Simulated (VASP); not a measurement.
# From an unnamed-code input to VASP: AgBr (strained measured structure)

Unnamed-code input

```yaml
crystal:
  lattice:
    - [0.0, 2.8693309255, 2.8927623001]
    - [2.8693309255, 0.0, 2.8927623001]
    - [2.8693309255, 2.8693309255, 0.0]
  atoms:
    - { symbol: Ag, position: [0.0, 0.0, 0.0] }
    - { symbol: Br, position: [0.5, 0.5, 0.5] }
kpoints:
  mp_grid: { grid: [8, 8, 8] }
  band_path:
    path:
      - [0.0, 0.0, 0.0]
      - [0.5, 0.0, 0.5]
      - [0.625, 0.25, 0.625]
      - [0.375, 0.375, 0.75]
      - [0.5, 0.5, 0.5]
      - [0.5, 0.25, 0.75]
      - [0.0, 0.0, 0.5]
    npoints: 1
hamiltonian:
  xc: r2scan
scf:
  occupations: { method: fixed }
  n_extra_bands: 4
output:
  forces: true
  stress: true
  eigenvalues: true
  write_density: true
  write_potential: true
  elf: true
  volumetric_format: npy
```

**Question.** Translate this input to VASP.

**Answer.** 

INCAR

```
LWAVE = .FALSE.
LASPH = .TRUE.
ISMEAR = 0
ISIF = 2
PREC = Accurate
IBRION = -1
NBANDS = 16
ENCUT = 520
LREAL = .FALSE.
EDIFF = 1E-7
SIGMA = 0.01
METAGGA = R2SCAN
NSW = 0
ALGO = Normal
LCHARG = .FALSE.
NELM = 120
```

KPOINTS

```
KPOINTS created by Atomic Simulation Environment
0
Gamma
8 8 8
0 0 0
```

KPOINTS_OPT

```
special points
7
Reciprocal
0.0000000000 0.0000000000 0.0000000000 1
0.5000000000 0.0000000000 0.5000000000 1
0.6250000000 0.2500000000 0.6250000000 1
0.3750000000 0.3750000000 0.7500000000 1
0.5000000000 0.5000000000 0.5000000000 1
0.5000000000 0.2500000000 0.7500000000 1
0.0000000000 0.0000000000 0.5000000000 1
```

POSCAR

```
Ag Br
 1.0000000000000000
     0.0000000000000000    2.8693309254999999    2.8927623000999998
     2.8693309254999999    0.0000000000000000    2.8927623000999998
     2.8693309254999999    2.8693309254999999    0.0000000000000000
 Ag  Br
   1   1
Cartesian
  0.0000000000000000  0.0000000000000000  0.0000000000000000
  2.8693309254999999  2.8693309254999999  2.8927623000999998
```

VASP ran with the recommended PBE PAW datasets (18 valence electrons in the cell). Other inputs would serve too.

```json
{"": "gap between bands v and c", "unnamed code": "1.27 eV", "VASP": "1.22 eV"}
{"": "least direct gap", "unnamed code": "3.25 eV", "VASP": "3.23 eV"}
{"": "pressure", "unnamed code": "0.8 GPa", "VASP": "0.7 GPa"}
```

Datasets and cutoffs are each program's own. VASP's cell holds 18 valence electrons and the unnamed code's 26. The unnamed code's stress includes a Pulay correction; VASP's doesn't.

The r2SCAN single point behind this (2 atoms in its input) took 2.3 min of wall time on one MPI rank of Intel Xeon Platinum 8488C. Launch command: `mpirun -np 1 vasp_std`. The host was shared, so the time is rough.
